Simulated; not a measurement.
CaMn2P2:

```
Mn Ca P
1.0
     3.79455    0.00000    0.00000
    -1.89728    3.28618    0.00000
     0.00000    0.00000    6.78174
Mn Ca P
2 1 2
Direct
  0.66667 0.33333 0.38335
  0.33333 0.66667 0.61665
  0.00000 0.00000 0.00000
  0.33333 0.66667 0.28199
  0.66667 0.33333 0.71801
```

The cell is a database's computed one.

* Program: an electronic-structure code
* Task: relaxation of cell and atoms
* Functional: PBE
* Dispersion: D3(BJ)
* Potentials or basis: built-in PAW
* Cutoff: 420 eV (not typed: the program's choice for these potentials)
* k mesh: 6 × 6 × 3
* Occupations: fermi-dirac, width 0.05 eV
* Spin: collinear spin, ferromagnetic start
* Starting moments: [4.0, 4.0, 0.0, 0.0, 0.0] μB

At the start: volume 16.91 Å³/atom.

How do energy, volume and symmetry change on relaxing?

It ends after 6 steps and the volume is 16.19 Å³/atom (-4.3 %); space group P-3m1 (No. 164, to 0.05 Å); moment 3.63 μB per cell.

Step by step:
```
step  energy change (eV)  largest force (eV/Å)  volume (Å³)
   1              0.0000                0.0819        84.57
   2             -0.0365                0.2921        80.81
   3             -0.0482                0.0649        80.95
   4             -0.0488                0.0142        80.99
   5             -0.0488                0.0056        80.95
   6             -0.0483                0.0055        80.95
```

Final structure:
```cif
data_structure
_symmetry_space_group_name_H-M 'P 1'
_symmetry_Int_Tables_number 1
_cell_length_a 3.7401
_cell_length_b 3.7401
_cell_length_c 6.6821
_cell_angle_alpha 90.000
_cell_angle_beta 90.000
_cell_angle_gamma 120.000
_cell_volume 80.95
loop_
_atom_site_label
_atom_site_type_symbol
_atom_site_fract_x
_atom_site_fract_y
_atom_site_fract_z
_atom_site_occupancy
Mn1 Mn 0.66667 0.33333 0.38337 1
Mn2 Mn 0.33333 0.66667 0.61663 1
Ca1 Ca 0.00000 0.00000 0.00000 1
P1 P 0.33333 0.66667 0.28021 1
P2 P 0.66667 0.33333 0.71979 1
```

Caveat: the plane-wave basis is chosen anew once the cell has moved, so the energies of steps on either side of that aren't comparable; only a ferromagnetic start was run, and an antiferromagnetic order may lie lower in energy; pairwise dispersion overbinds metals, which lowers pressure and volume.

Time and hardware: the PBE+D3(BJ) cell relaxation behind this (5 atoms in its input) needed 29 s of wall time on 2 threads of Arm Neoverse V2, with a peak memory of 0.43 GiB. Launch command: `dft run input.yaml --threads 2 --pin off --max-ram 5632MiB --backend cpu --events-out ev --progress --plain --runs-dir out`. The host was shared with other jobs. The program was a development build.
